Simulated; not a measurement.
Al2O3: opening a crack plane

Al2O3, Cmc2_1, a = 9.634 Å, b = 5.468 Å, c = 4.889 Å. This isn't the usual stable structure of the compound. The program: LDA, PAW, 420 eV, Γ-centred 5×5×3 mesh on 20 atoms, Gaussian smearing 0.05 eV; no spin polarisation. One cut on (001) per cell of 20 atoms is opened rigidly by x, between planes of O and Al+O that stand 1.68 Å apart; y is the energy per area (26.340 Å², 1 eV/Å² = 16.02 J/m²).

| x (Å) | y (J/m²) |
| --- | --- |
| 0.00 | 0.000 |
| 0.25 | 0.454 |
| 0.50 | 1.320 |
| 0.75 | ? |
| 1.00 | 3.080 |
| 1.50 | 4.409 |
| 2.00 | 5.109 |
| 3.00 | 5.619 |
| 4.50 | 5.821 |
| 6.00 | 5.901 |

Task: Fit the universal binding curve y = W[1 − (1 + x/l) e^(−x/l)] to the other rows, give the peak stress, and predict the missing value.

Result: Least squares gives W = 5.85 J/m² and l = 0.561 Å. The stress dy/dx peaks at x = l with W/(e l) = 38.4 GPa, for rigid faces. At x = 0.75: x/l = 1.337, y = 2.259 J/m². The run gave 2.235 J/m², so the fit is 0.024 J/m² too high, within the rms miss on the fitted rows (0.034 J/m²).

Cost: 12 runs of about 18 core-minutes in all, on Intel Xeon Processor @ 2.50GHz (Skylake/Cascade Lake) (shared hosts).